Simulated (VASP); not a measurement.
# YSi2 (P6/mmm) in VASP: reference runs, part 3 of 3

VASP 6.6.1. Earlier steps stand in the parts before.

### 9 Equation of state, PBE, 18.78 Å³/atom (volume scaled by 1.06)

Contents of INCAR:

```
PREC = Accurate
ENCUT = 520
EDIFF = 1E-7
ISMEAR = -1
SIGMA = 0.05
LREAL = False
LASPH = True
NELM = 100
ALGO = Normal
ISIF = 2
LWAVE = False
LCHARG = False
GGA = PE
NBANDS = 16
```

Contents of KPOINTS:

```
Automatic mesh
0
Gamma
  8 8 7
```

Contents of POSCAR:

```
YSi2
1.0
    3.9255093663      0.0000000000      0.0000000000
   -1.9627546832      3.3995908341      0.0000000000
    0.0000000000      0.0000000000      4.2211970848
Y Si
1 2
Direct
    0.0000000000      0.0000000000      0.0000000000
    0.6666666667      0.3333333333      0.5000000000
    0.3333333333      0.6666666667      0.5000000000
```

Potentials or basis: VASP PAW PBE potentials, release 64 (Y_sv, Si).

Command:

```sh
cat potpaw_PBE.64/Y_sv/POTCAR potpaw_PBE.64/Si/POTCAR > POTCAR
mpirun -np 1 vasp_std > vasp.out
```

OUTCAR:

```text
PREC = Accurate
   ENCUT = 520
   EDIFF = 1E-7
   ISMEAR = -1
   LREAL = False
   LASPH = True
   NELM = 100
   ISIF = 2
   GGA = PE

 ion  position               nearest neighbor table
   1  0.000  0.000  0.000-   2 3.10   3 3.10   2 3.10   3 3.10   2 3.10   2 3.10   3 3.10   3 3.10
                             2 3.10   2 3.10   3 3.10   3 3.10
   2  0.667  0.333  0.500-   3 2.27   3 2.27   3 2.27   1 3.10   1 3.10   1 3.10   1 3.10   1 3.10
                             1 3.10
   3  0.333  0.667  0.500-   2 2.27   2 2.27   2 2.27   1 3.10   1 3.10   1 3.10   1 3.10   1 3.10
                             1 3.10

  LATTYP: Found a hexagonal cell.
 ALAT       =     3.9255093663
 C/A-ratio  =     1.0753246753

  Lattice vectors:

 A1 = (   3.9255093663,   0.0000000000,   0.0000000000)
 A2 = (  -1.9627546832,   3.3995908341,   0.0000000000)
 A3 = (   0.0000000000,   0.0000000000,   4.2211970848)

Analysis of symmetry for initial positions (statically):
=====================================================================
 Subroutine PRICEL returns:
 Original cell was already a primitive cell.

[... 187 lines left out ...]
 E-fermi :   7.3868     XC(G=0): -10.6068

 val. band max:        7.3705754723   @ k =   0.1250   0.0000   0.4286
 cond. band min:       7.4281088948   @ k =   0.2500   0.1250   0.2857
 fundamental gap:      0.0575334225
 Fermi energy:         7.3868240469

 k-point     1 :       0.0000    0.0000    0.0000
  band No.  band energies     occupation
      1     -35.4541      2.00000
      2     -15.5120      2.00000
      3     -15.3926      2.00000
      4     -15.3926      2.00000
      5      -5.2477      2.00000
      6       4.0647      2.00000
[... 737 lines left out ...]
      3     -15.5529      2.00000
      4     -15.4986      2.00000
      5      -2.3514      2.00000
      6      -1.4509      2.00000
[... 8 lines left out ...]
     15      11.5249      0.00000
     16      11.9501      0.00000

------------------------ aborting loop because EDIFF is reached ----------------------------------------

  FORCE on cell =-STRESS in cart. coord.  units (eV):
  Direction    XX          YY          ZZ          XY          YZ          ZX
  --------------------------------------------------------------------------------------
  -------------------------------------------------------------------------------------
  Total        2.5962684      2.5962684     -1.5137782     -0.0000000      0.0000000      0.0000000
  in kB       73.8417305     73.8417305    -43.0541030     -0.0000000      0.0000000      0.0000000
  external PRESSURE =      34.8764527 kB  Pullay stress =       0.0000000 kB

 VOLUME and BASIS-vectors are now :
 -----------------------------------------------------------------------------
  energy-cutoff  :      520.00
  volume of cell :       56.33
      direct lattice vectors                 reciprocal lattice vectors
     3.925509366  0.000000000  0.000000000     0.254744011  0.147076523  0.000000000
    -1.962754683  3.399590834  0.000000000     0.000000000  0.294153046  0.000000000
     0.000000000  0.000000000  4.221197085     0.000000000  0.000000000  0.236899623

 POSITION                                       TOTAL-FORCE (eV/Angst)
 -----------------------------------------------------------------------------------
      0.00000      0.00000      0.00000        -0.000000      0.000000     -0.000000
      1.96275      1.13320      2.11060        -0.000000     -0.000000      0.000000
     -0.00000      2.26639      2.11060         0.000000      0.000000     -0.000000
 -----------------------------------------------------------------------------------
    total drift:                                0.000000     -0.000000      0.000000

  FREE ENERGIE OF THE ION-ELECTRON SYSTEM (eV)
  ---------------------------------------------------
  free  energy   TOTEN  =       -18.7190649004 eV

  energy  without entropy=      -18.7036288381  energy(sigma->0) =      -18.71134687
```

OSZICAR:

```text
N       E                     dE             d eps       ncg     rms          rms(c)
DAV:   1     0.475606120907E+02    0.47561E+02   -0.87606E+03  1280   0.107E+03
DAV:   2    -0.173101044923E+02   -0.64871E+02   -0.62938E+02  1664   0.204E+02
DAV:   3    -0.197582162529E+02   -0.24481E+01   -0.24222E+01  2000   0.293E+01
DAV:   4    -0.198076671856E+02   -0.49451E-01   -0.49440E-01  1632   0.413E+00
DAV:   5    -0.198084895361E+02   -0.82235E-03   -0.82234E-03  2008   0.458E-01    0.238E+01
DAV:   6    -0.188017735114E+02    0.10067E+01   -0.23711E+00  1616   0.678E+00    0.173E+01
DAV:   7    -0.187419214433E+02    0.59852E-01   -0.91567E-01  1904   0.445E+00    0.569E+00
DAV:   8    -0.187230546767E+02    0.18867E-01   -0.28376E-01  1520   0.248E+00    0.489E-01
DAV:   9    -0.187193137507E+02    0.37409E-02   -0.31966E-02  1512   0.826E-01    0.250E-01
DAV:  10    -0.187190574934E+02    0.25626E-03   -0.19546E-03  1648   0.262E-01    0.200E-01
DAV:  11    -0.187190700884E+02   -0.12595E-04   -0.14032E-04  1528   0.877E-02    0.111E-01
DAV:  12    -0.187190644328E+02    0.56557E-05   -0.18422E-05  1616   0.332E-02    0.192E-02
DAV:  13    -0.187190648237E+02   -0.39089E-06   -0.12925E-06  1920   0.667E-03    0.877E-03
DAV:  14    -0.187190649004E+02   -0.76737E-07   -0.37785E-07  1696   0.345E-03
   1 F= -.18719065E+02 E0= -.18711347E+02  d E =-.154361E-01
```

stdout:

```text
POSCAR found type information on POSCAR Y Si
 POSCAR found :  2 types and       3 ions
 scaLAPACK will be used
 LDA part: xc-table for (Slater+PW92), standard interpolation
 POSCAR, INCAR and KPOINTS ok, starting setup
 FFT: planning ... GRIDC
 FFT: planning ... GRID_SOFT
 FFT: planning ... GRID
 WAVECAR not read
 entering main loop
```

It took 68 s on 1 thread of Intel Xeon Platinum 8375C at 2.90GHz (Ice Lake), shared host; peak memory 0.2 GiB.

Results:

```
Free energy            : -18.7191 eV
Pressure               : 3.5 GPa
Band gap on the k mesh : none (metal or under the smearing width)
```

### 10 Equation of state, PBE

This step only gathers the single runs of the series.

Results:

- Equilibrium volume: 19.48 Å³/atom (rough: see the caveat)
- Bulk modulus at fixed shape and positions: 88 GPa (rough)

Energy against volume, from the lowest point:
```
volume (Å³/atom)  energy (meV/atom)
          16.652             146.06
          17.006             105.25
          17.360              72.00
          17.715              45.54
          18.069              25.09
          18.423              10.06
          18.777               0.00
```

Caveat: the minimum lies near or beyond the end of the volumes run; the cell was scaled at fixed shape and fractional positions, which overstates the stiffness of a crystal with free parameters, most of all of layers and chains.

### 11 The runs side by side

| task | cell | gap on the mesh (eV) | pressure (GPa) |
| --- | --- | --- | --- |
| single point | as given | none | 10.5 |
| single point | atoms moved at random, drawn with an rms of 0.05 Å | none | 10.6 |
| equation of state | as given | - | - |

Alike in all rows: level PBE; potentials or basis VASP PAW PBE potentials, release 64 (Y_sv, Si); no spin polarisation; k mesh 8 × 8 × 7; cutoff (eV) 520; smearing fermi-dirac 0.05 eV.

Caveats: the minimum lies near or beyond the end of the volumes run (some runs); the cell was scaled at fixed shape and fractional positions, which overstates the stiffness of a crystal with free parameters, most of all of layers and chains (some runs).

Absolute energies hang on the potentials; compare differences alone.
